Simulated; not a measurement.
A run of the program is set up as follows.

Contents of input.yaml:

```yaml
crystal:
  lattice:
    - [4.9589, 0.0, 0.0]
    - [0.0, 4.9589, 0.0]
    - [0.0, 0.0, 4.8396]
  atoms:
    - { symbol: Bi, position: [0.5, 0.0, 0.6082] }
    - { symbol: Bi, position: [0.0, 0.5, 0.3918] }
    - { symbol: In, position: [0.5, 0.5, 0.0] }
    - { symbol: In, position: [0.0, 0.0, 0.0] }
hamiltonian:
  xc: rpbe
  pseudopotentials: { kind: paw }
kpoints:
  mp_grid: { grid: [6, 6, 6] }
scf:
  occupations: { method: fermi_dirac, width: 0.05 }
output:
  forces: true
  stress: true
relax:
  f_tol: 0.01
  max_steps: 40
  cell: { stress_tol: 0.05 }
```

Potentials or basis: built-in PAW.

Run with:

```sh
$ dft run input.yaml --threads 2 --pin off --max-ram 5632MiB --backend cpu --events-out ev --progress --plain --runs-dir out
```

Question: Estimate the relaxed cell.

Answer: a = 5.044 Å, b = 5.044 Å, c = 5.109 Å, α = 90.00°, β = 90.00°, γ = 90.00°.

Question: What does it give for the space group after relaxing (to 0.05 Å)?

Answer: P4/nmm (No. 129).

Step by step:
| step | energy change (eV) | largest force (eV/Å) | volume (Å³) |
| --- | --- | --- | --- |
| 1 | 0.0000 | 0.1876 | 119.01 |
| 2 | -0.0888 | 0.1327 | 130.76 |
| 3 | -0.0973 | 0.0523 | 129.16 |
| 4 | -0.0995 | 0.0350 | 129.53 |
| 5 | -0.1004 | 0.0034 | 129.81 |
| 6 | -0.1004 | 0.0004 | 129.96 |
| 7 | -0.1027 | 0.0003 | 129.96 |

Caveat: the plane-wave basis is chosen anew once the cell has moved, so the energies of steps on either side of that aren't comparable; the PAW data sets come from PBE, with cores solved anew for the run's functional, which leaves a small shift of forces and pressure. Zero-point motion and thermal expansion aren't in these numbers.

Cost: the RPBE cell relaxation behind this (4 atoms in its input) needed 9.4 s on 2 threads of AMD EPYC 9R45 (Zen 5), with a peak memory of 0.54 GiB. The host was shared, and the program was a development build.
